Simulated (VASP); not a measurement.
Crystal: BP.

```xyz
2
Lattice="0.0000 2.2690 2.2690 2.2690 0.0000 2.2690 2.2690 2.2690 0.0000" Properties=species:S:1:pos:R:3 pbc="T T T"
P     3.4035    3.4035    3.4035
B     0.0000    0.0000    0.0000
```

| Item | Value |
| --- | --- |
| Program | VASP 6.6.1 |
| Task | single point |
| Functional | r2SCAN |
| Potentials or basis | VASP PAW PBE potentials, release 64 (P, B) |
| Cutoff | 900 eV |
| k mesh | 12 × 12 × 12 |
| Occupations | gaussian, width 0.05 eV |
| Spin | no spin polarisation |

On this cell: pressure -0.6 GPa; largest force zero by symmetry; band gap on the k mesh 1.44 eV, indirect (least direct gap 3.64 eV).

The same run follows on a disturbed copy (grid = ENCUT=900 k=12x12x12 ISMEAR=0 SIGMA=0.05 PREC=Accurate EDIFF=1e-08 LREAL=False ADDGRID=False LASPH=True; atoms moved at random, drawn with an rms of 0.1 Å):

```
P B
1.0
     0.00000    2.26900    2.26900
     2.26900    0.00000    2.26900
     2.26900    2.26900    0.00000
P B
1 1
Direct
  0.75052 0.76441 0.76958
  0.99166 0.98095 0.97621
```

What changes?

The energy moves by +323.0 meV/atom; pressure 5.8 GPa; largest force 6.155 eV/Å; band gap on the k mesh none (metal or under the smearing width).

Forces in eV/Å, atoms in the order of the input:
```
P   -4.034 -3.383 -3.188
B    4.034  3.383  3.188
```

Stress tensor (GPa, compression positive):
```
 4.32  9.48  9.89
 9.48  6.15 11.83
 9.89 11.83  6.80
```

Caveats: the PAW data sets were made with another functional, which shifts forces and pressure a little.

Cost: of two timed runs behind this (r2SCAN single point; inputs of 2 atoms), the shorter took 47 s of wall time and the longer 8 min, on one MPI rank of Intel Xeon 6975P-C (Granite Rapids). Launch command: `mpirun -np 1 vasp_std > vasp.out`. The hosts were shared with other jobs.
